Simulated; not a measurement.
# CsAu under changes of volume

One of the cells (38.600 Å³/atom); the others are scaled copies at fixed shape and fractional positions:

```
CELL_PARAMETERS angstrom
4.25800 0.00000 0.00000
0.00000 4.25800 0.00000
0.00000 0.00000 4.25800
ATOMIC_POSITIONS crystal
Au 0.00000 0.00000 0.00000
Cs 0.50000 0.50000 0.50000
```

* Program: an electronic-structure code
* Functional: PBE0
* Potentials or basis: built-in PAW
* Cutoff: 420 eV (not typed: the program's choice for these potentials)
* k mesh: 4 × 4 × 4
* Occupations: fermi-dirac, width 0.05 eV
* Spin: no spin polarisation

```tsv
volume (Å³/atom)	energy over the lowest point (meV/atom)	pressure (GPa)	gap on the mesh (eV)
36.284	31.99	2.1	1.66
37.056	22.70	1.7	1.69
37.828	15.21	1.4	1.73
38.600	?	?	?
39.372	4.98	0.8	1.79
40.144	1.90	0.5	1.82
40.916	0.00	0.3	1.85
```

Question: What does the run at 38.600 Å³/atom give?

Answer: Energy over the lowest point 9.32 meV/atom; pressure 1.1 GPa; gap on the mesh 1.76 eV.

Worked out: A Birch-Murnaghan fit of order 3 (a polynomial in V^(-2/3)) to the other rows has its minimum at 41.98 Å³/atom, just outside them, with B0 = V·E''(V) = 10.3 GPa and B' = 4.8. It gives 9.37 meV/atom at 38.600 Å³/atom, against the run's 9.32, and -dE/dV = 1.1 GPa, against 1.1. A straight line through the other rows of the gap, of slope 1.59 eV per unit of ln V, gives 1.76 eV, against the run's 1.76.

Energies are extrapolated to zero smearing.

Caveats: spin-orbit coupling is left out, which moves the levels of the heavy elements; the PAW data sets come from PBE, with cores solved anew for the run's functional, which leaves a small shift of forces and pressure; the thresholds are loose for stress.

A mesh can miss the band edges.

Time and hardware: 7 timed runs behind this (PBE0 single point; inputs of 2 atoms) took 18 to 39 s of wall time each (median 29 s), on one NVIDIA H100 GPU, with 2 threads of AMD EPYC 7R13 (Zen 3). The hosts were shared, and the program was a development build.
